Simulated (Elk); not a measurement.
An Elk run on ZnNi with settings drawn from a wide range, so not all are converged; totals and levels move with the basis, and no second program has checked them. Method: DFT, Wu-Cohen GGA, all-electron APW+lo, Dirac cores, scalar-relativistic bands with second-variational spin-orbit coupling (Elk 11.2.3 with local patches). Elk's input is in atomic units.

Command: `OMP_NUM_THREADS=1 elk` The run took 0.04 s on 1 thread of Intel(R) Xeon(R) Platinum 8259CL CPU @ 2.50GHz (Skylake/Cascade Lake), with other jobs on the host, peak memory 0.03 GiB.

```
tasks
  0
  110
  115
  10
  21

xctype
  26

rgkmax
  7.5

gmaxvr
  14

lmaxapw
  9

lmaxo
  5

lmaxi
  4

nrmtscf
  2

nempty
  12

epspot
  1e-05

epsengy
  1e-05

maxscl
  100

swidth
  0.0005

stype
  0

lradstp
  2

mixtype
  3

hmaxvr
  6

tforce
  .false.

spinorb
  .true.

sppath
  './'

avec
  5.53150653832 0.00000000000 0.00000000000
  0.00000000000 5.53150653832 0.00000000000
  0.00000000000 0.00000000000 5.53150653832

atoms
  2
  'Zn.in'
  1
  0.500000000000 0.500000000000 0.500000000000   0.000 0.000 0.000
  'Ni.in'
  1
  0.000000000000 0.000000000000 0.000000000000   0.000 0.000 0.000

ngridk
  11 11 11

wplot
  120 100 1
  -0.55 0.3

plot1d
  8 30
  0.0000000000 0.0000000000 0.0000000000
  0.0000000000 0.5000000000 0.0000000000
  0.5000000000 0.5000000000 0.0000000000
  0.0000000000 0.0000000000 0.0000000000
  0.5000000000 0.5000000000 0.5000000000
  0.0000000000 0.5000000000 0.0000000000
  0.5000000000 0.5000000000 0.5000000000
  0.5000000000 0.5000000000 0.0000000000
```

Muffin-tin radii in the species files: Zn 2.17, Ni 2.17 bohr.

Structure from Materials Project entry mp-1486 (possibly hypothetical), not relaxed further. The listed cell was then made from it by scaling, straining or moving an atom.

Question: What does the run give?

Answer: It refused before any iteration.
```
Error(init0): requested spin-polarised run with spin-unpolarised
 exchange-correlation functional
```
